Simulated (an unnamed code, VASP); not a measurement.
Two plane-wave programs on MgTe

```
CELL_PARAMETERS angstrom
4.13656 0.00000 0.00000
-2.06828 3.58236 0.00000
0.00000 0.00000 6.74435
ATOMIC_POSITIONS crystal
Mg 0.00000 0.00000 0.50000
Mg 0.00000 0.00000 0.00000
Te 0.33333 0.66667 0.25000
Te 0.66667 0.33333 0.75000
```

The cell comes from a database or a generator and needn't be the stable form of this composition.

Alike in both runs: functional LDA; k mesh 9 × 9 × 4; occupations gaussian, width 0.02 eV; no spin polarisation.

The unnamed code relaxed the structure, and its values are those at the end. VASP's run is a single point on that final structure, the one shown.

|  | VASP | unnamed code |
| --- | --- | --- |
| version | VASP 6.6.1 | unnamed code |
| potentials or method | VASP PAW LDA potentials, release 64 (Mg, Te) | scalar-relativistic, plane waves, PAW |
| plane-wave cutoff (eV) | 520 | 420 |
| valence electrons in the cell | 16 | 52 |

|  | VASP | unnamed code | unnamed code less VASP |
| --- | --- | --- | --- |
| gap on the k mesh at the Fermi level (eV) | 0.74 | 0.77 | +0.026 |
| least direct gap on the mesh (eV) | 2.05 | 2.03 | -0.026 |
| pressure (GPa) | -0.1 | 0.0 | +0.13 |

The two sets of potentials don't hold the same shells in valence.

Caveats: spin-orbit coupling is left out, which moves the levels of the heavy elements; an odd mesh through Γ misses points on the zone boundary, where band edges often lie. LDA gaps usually lie below the measured ones, often by a third to a half.
